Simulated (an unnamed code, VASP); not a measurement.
One calculation of GaN, two programs

```xyz
2
Lattice="-0.9464 1.8928 1.8928 1.8928 -0.9464 1.8928 1.8928 1.8928 -0.9464" Properties=species:S:1:pos:R:3 pbc="T T T"
Ga    0.0000    0.0000    0.0000
N     2.1294    2.1294    2.1294
```

Alike in both runs: task single point; functional LDA; k mesh 12 × 12 × 12; occupations gaussian, width 0.05 eV; no spin polarisation.

|  | VASP | unnamed code |
| --- | --- | --- |
| version | VASP 6.6.1 | unnamed code |
| potentials or method | VASP PAW LDA potentials, release 64 (Ga_d, N) | scalar-relativistic, plane waves, PAW |
| plane-wave cutoff (eV) | 520 | 420 |
| valence electrons in the cell | 18 | 18 |

```csv
,VASP,unnamed code,unnamed code less VASP
gap on the k mesh at the Fermi level (eV),none,none,-
rms of the force components (eV/Å),36.922,34.712,-2.2099
```

Atom by atom the forces differ by 2.210 eV/Å (rms over components). A gap of «none» marks a metal or a gap that the smearing closes.

Caveats: forces of over 1 eV/Å show positions far from the minimum, so gaps and moduli don't describe the material at rest.

Time and hardware:

- unnamed code: 9.2 s of wall time on 1 thread (processor not recorded), started by `dft run input.yaml --threads 1 --pin off --max-ram 1228MiB --backend cpu --events-out ev --progress --plain --runs-dir out`.

Each run was timed once on a shared host, so it is rough. A run may also have computed things that aren't shown. The unnamed code was a development build.
